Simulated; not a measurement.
Ta2O5:

```
CELL_PARAMETERS angstrom
3.40078 0.00000 0.00000
-0.00806 3.86025 0.00000
-0.69986 -0.10829 8.18171
ATOMIC_POSITIONS crystal
Ta 0.51129 0.99623 0.53826
Ta 0.90726 0.00856 0.98015
O 0.58029 0.00034 0.77399
O 0.98289 0.98619 0.43012
O 0.47247 0.00858 0.10143
O 0.49368 0.49348 0.54791
O 0.99212 0.50661 0.95813
```

The cell comes from a database or a generator and needn't be the stable form of this composition.

Base run:

| Item | Value |
| --- | --- |
| Program | unnamed code |
| Functional | PBEsol |
| Potentials or basis | built-in PAW |
| Cutoff | 420 eV |
| Density cutoff | 1680 eV |
| k mesh | 8 × 7 × 4 |
| Occupations | fermi-dirac, width 0.05 eV |
| Spin | no spin polarisation |

Its results: band gap on the k mesh 2.56 eV, indirect (least direct gap 2.89 eV); pressure -5.3 GPa; largest force 0.431 eV/Å.

Problem. The run is repeated on the same cell with these changes: functional from PBEsol to r2SCAN; cutoff from 420 eV to 500 eV; density cutoff from 1680 eV to 2000 eV; spin from no spin polarisation to spin-orbit coupling, no magnetisation; potential files from those of the base run to others of the same set. What comes out?

Solution. Band gap on the k mesh 2.98 eV, indirect (least direct gap 3.31 eV); pressure -5.7 GPa; largest force 0.500 eV/Å.

Several settings changed at once, so the effect can't be laid on one alone.

Caveats: the PAW data sets come from PBE, with cores solved anew for the run's functional, which leaves a small shift of forces and pressure; spin-orbit coupling is left out, which moves the levels of the heavy elements (some runs).

Not every run made on this cell is shown here.

Wall times with 7 atoms in the input: PBEsol band structure, 33 s on 4 threads of Intel Xeon at 2.5 GHz (Skylake/Cascade Lake); r2SCAN band structure with spin-orbit coupling, 3.5 min on 4 threads of Arm Neoverse V1. Launch command: `dft run input.yaml --threads 4 --pin off --max-ram 11264MiB --backend cpu --events-out ev --progress --plain --runs-dir out`. The times give a sense of scale, and aren't a controlled comparison. The hosts were shared, and the program was a development build.
